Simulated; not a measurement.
**CaF2 (P4/mmm), stationary points along a deformation path**

Theory: DFT LDA, scalar-relativistic, plane waves, PAW. Settings: plane waves to 420 eV, k-mesh 8×8×8 (Γ-centred), Gaussian smearing 0.05 eV. No spin polarisation. Energies are free energies at this smearing, counted from the undisturbed cell; pressure is positive in compression.

The undisturbed cell (relaxed at this level; this form isn't the usual structure):

```
Ca F
1.0
     3.61978    0.00000    0.00000
     0.00000    3.61978    0.00000
     0.00000    0.00000    2.91990
Ca F
1 2
Direct
  0.00000 0.00000 0.50000
  0.00000 0.50000 0.00000
  0.50000 0.00000 0.00000
```

At fixed volume and fractional coordinates, lengths along (0.000, 0.000, 1.000) are scaled against those across it; ρ is that ratio over its starting value. V = 12.753 Å³/atom. Δσ is the stress along the axis less the mean stress across it (compression positive).

| ρ | ΔE (meV/atom) | Δσ (GPa) | space group |
| --- | --- | --- | --- |
| 0.800 | 276.8 | 47.98 | P4/mmm |
| 0.850 | 145.4 | 33.98 | P4/mmm |
| 0.920 | 38.2 | 17.22 | P4/mmm |
| 0.960 | 9.2 | 8.47 | P4/mmm |
| 1.000 | 0.0 | 0.04 | P4/mmm |
| 1.050 | 13.1 | -10.26 | P4/mmm |
| 1.100 | 51.0 | -20.49 | P4/mmm |
| 1.200 | 192.4 | -41.13 | P4/mmm |
| 1.300 | 411.0 | -62.11 | P4/mmm |

Problem. How does the stress give the slope of the energy, and where is the energy stationary?

Solution. Along the path d ln(length) is 2/3 d ln ρ on the axis and −1/3 d ln ρ across it, so dE/d ln ρ = −(2/3) V Δσ: the energy falls with ρ where Δσ is positive. Δσ vanishes or changes sign between ρ = 1.000 and 1.050, a minimum (near 1.00 by linear interpolation). Pairs of stationary points between two samples would go unseen, and could change a minimum read from distant neighbours into a maximum.

Problem. Integrate that slope from ρ = 1 to 0.850 by the trapezoid rule.

Solution. With V/N in Å³ and 1 eV/Å³ = 160.2 GPa the slopes at ρ = 1.000, 0.960, 0.920, 0.850 are -2, -450, -914, -1803 meV/atom per unit of ln ρ. The steps add 9.2 + 29.0 + 107.5 = 145.7 meV/atom, against 145.4 from the energies; the trapezoid rule misses the curvature of the slope within each step.

Cost: 9 runs of about 0.73 core-minutes in all, on AMD EPYC (Zen 3) (shared hosts).